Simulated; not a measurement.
Ta3N5: ¹⁴N nuclear quadrupole resonance

Cell: a refined structure from the COD, atoms as given.

Space group Cmcm (No. 63); a = 3.8862, b = 10.2118, c = 10.2624 Å.

| site | Wyckoff | site symmetry | x | y | z |
| --- | --- | --- | --- | --- | --- |
| Ta1 | 4c | m2m | 0.5000 | 0.6971 | 0.2500 |
| Ta3 | 8f | m.. | 0.5000 | 0.6345 | 0.5591 |
| N7 | 4c | m2m | 0.5000 | 0.2632 | 0.2500 |
| N9 | 8f | m.. | 0.5000 | 0.5470 | 0.1195 |
| N13 | 8f | m.. | 0.5000 | 0.8086 | 0.0738 |

One atom of each set is listed; the run and its k-mesh use a cell of 16 atoms with edges of 5.46, 5.46, 10.26 Å.

The numbers come from a DFT calculation (PBE, plane waves and PAW (field gradients read without the response of the frozen cores, which leaves them typically 4 to 6 % off), scalar-relativistic, 420 eV cutoff, Γ-centred 8×8×3 k-points, Fermi–Dirac smearing 0.02 eV).

¹⁴N: I = 1, Q = 20.44 mb (year-2017 value). Static lattice, zero field.

Task: At which frequencies do the ¹⁴N NQR lines lie?

Result: For I = 1 the lines are ν± = (3/4)|C_Q|(1 ± η/3) and ν₀ = |C_Q|η/2.

```csv
site,atoms,V_zz (10²¹ V/m²),C_Q (MHz),η,line frequencies (MHz)
N7,2,0.81,0.403,0.18,"0.0352, 0.284, 0.320"
N9,4,-2.44,-1.21,0.84,"0.508, 0.652, 1.16"
N13,4,0.67,0.331,0.21,"0.0345, 0.231, 0.266"
```

At this cell the PBE pressure is 5 GPa, so with PBE the cell would grow if it were relaxed. Without spin–orbit coupling the gradients at and beside Ta can be off by some per cent, at some sites by more.

The run behind this (16 atoms in its input) took 48 s (wall time) on one thread of Intel Xeon Platinum 8259CL (Skylake/Cascade Lake), with a peak memory of 0.83 GiB. The command was `dft run input.yaml --threads 1 --pin off --max-ram 3072MiB --backend cpu --events-out ev --progress --plain --runs-dir out`. The host was shared, so the time is rough. The program was a development build.
